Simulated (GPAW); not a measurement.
A run of GPAW 26.7.0:

File run.py:

```python
from ase import Atoms
from ase.eos import EquationOfState
from ase.io import Trajectory
from ase.units import GPa
from gpaw import GPAW, PW

atoms = Atoms(['As', 'As', 'Ti', 'Ti'],
              cell=[[3.6801875022, 0.0, 0.0],
                    [-1.8400937511, 3.1871358676, 0.0],
                    [0.0, 0.0, 6.02366704]],
              scaled_positions=[[0.3333333333, 0.6666666667, 0.25],
                                [0.6666666667, 0.3333333333, 0.75],
                                [0.0, 0.0, 0.0],
                                [0.0, 0.0, 0.5]],
              pbc=True)

traj = Trajectory('eos.traj', 'w')
volumes, energies = [], []
for x in [0.94, 0.96, 0.98, 1.0, 1.02, 1.04, 1.06]:
    a = atoms.copy()
    a.set_cell(atoms.cell * x**(1 / 3), scale_atoms=True)
    calc = GPAW(mode=PW(600),
                xc='LDA',
                kpts={'size': (7, 7, 4), 'gamma': True},
                occupations={'name': 'fermi-dirac', 'width': 0.05},
                nbands=33,
                convergence={'density': 1e-05, 'energy': 1e-05},
                maxiter=150,
                txt=f'eos-{x:.2f}.txt')
    a.calc = calc
    energies.append(a.get_potential_energy(force_consistent=True))
    volumes.append(a.get_volume())
    p = -a.get_stress()[:3].mean() / GPa
    calc.write(f'eos-{x:.2f}.gpw')
    traj.write(a)
    print(f'{x:.2f} {volumes[-1]:10.4f} A^3 {energies[-1]:14.6f} eV {p:9.3f} GPa', flush=True)

v0, e0, B = EquationOfState(volumes, energies, eos='birchmurnaghan').fit()
print(f'V0 = {v0:.4f} A^3, E0 = {e0:.6f} eV, B0 = {B / GPa:.2f} GPa')
```

Potentials or basis: the program's PAW data sets (release 1.2.1) made for this functional, pw.

Launch:

```console
$ OMP_NUM_THREADS=1 python run.py
```

Hardware: 1 thread of AMD EPYC 7R43 64-Core Processor (Zen 3) (shared host).

Task: Estimate the wall time of this run.

Result: Wall time 4.1 min on 1 thread of AMD EPYC 7R43 64-Core Processor (Zen 3), with other jobs on the host, peak memory 0.41 GiB. Counts: scf iterations 81, plane waves 2230, bands 33, k points 28.
